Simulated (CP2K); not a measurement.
**NbAl3 under changes of volume**

One of the cells (15.774 Å³/atom); the others are scaled copies at fixed shape and fractional positions:

```
Nb Al
1.0
     5.07689    0.00000    0.00000
     2.18155    4.58428    0.00000
    -3.62922   -2.29214    2.71102
Nb Al
1 3
Direct
  0.00000 0.00000 0.00000
  0.25000 0.75000 0.50000
  0.75000 0.25000 0.50000
  0.50000 0.50000 0.00000
```

The cell comes from a database or a generator and needn't be the stable form of this composition.

- Program: CP2K 2026.2
- Functional: PBE
- Potentials or basis: POTENTIAL_UZH Nb GTH-PBE-q13, Al GTH-PBE-q3; TZVP-MOLOPT-PBE-GTH basis
- Density cutoff: 6123 eV
- k mesh: 10 × 10 × 10
- Occupations: fermi-dirac, width 0.05 eV
- Spin: no spin polarisation

```tsv
volume (Å³/atom)	energy over the lowest point (meV/atom)	pressure (GPa)
14.828	?	?
15.143	21.75	8.2
15.459	8.81	5.0
15.774	1.75	2.2
16.089	0.00	-0.4
16.405	3.06	-2.7
16.720	10.47	-4.8
```

Problem. What does the run at 14.828 Å³/atom give?

Solution. Energy over the lowest point 41.16 meV/atom; pressure 11.6 GPa.

Worked out: A Birch-Murnaghan fit of order 3 (a polynomial in V^(-2/3)) to the other rows has its minimum at 16.04 Å³/atom with B0 = V·E''(V) = 126 GPa and B' = 4.0 at fixed shape and positions, which overstates the stiffness. It gives 41.12 meV/atom at 14.828 Å³/atom, against the run's 41.16, and -dE/dV = 11.6 GPa, against 11.6.

Energies are extrapolated to zero smearing.

Caveats: the basis of atomic orbitals isn't converged, which shifts pressures, moduli and gaps.

Cost: 7 timed runs behind this (PBE single point; inputs of 4 atoms) needed 2.5 to 5.1 min of wall time each (median 4.3 min), on 2 MPI ranks of Intel Xeon Platinum 8375C (Ice Lake). Launch command: `OMP_NUM_THREADS=1 mpirun -n 2 cp2k.psmp -i nbal3_eos.inp -o nbal3_eos.out`. The hosts were shared with other jobs, which can slow a run.
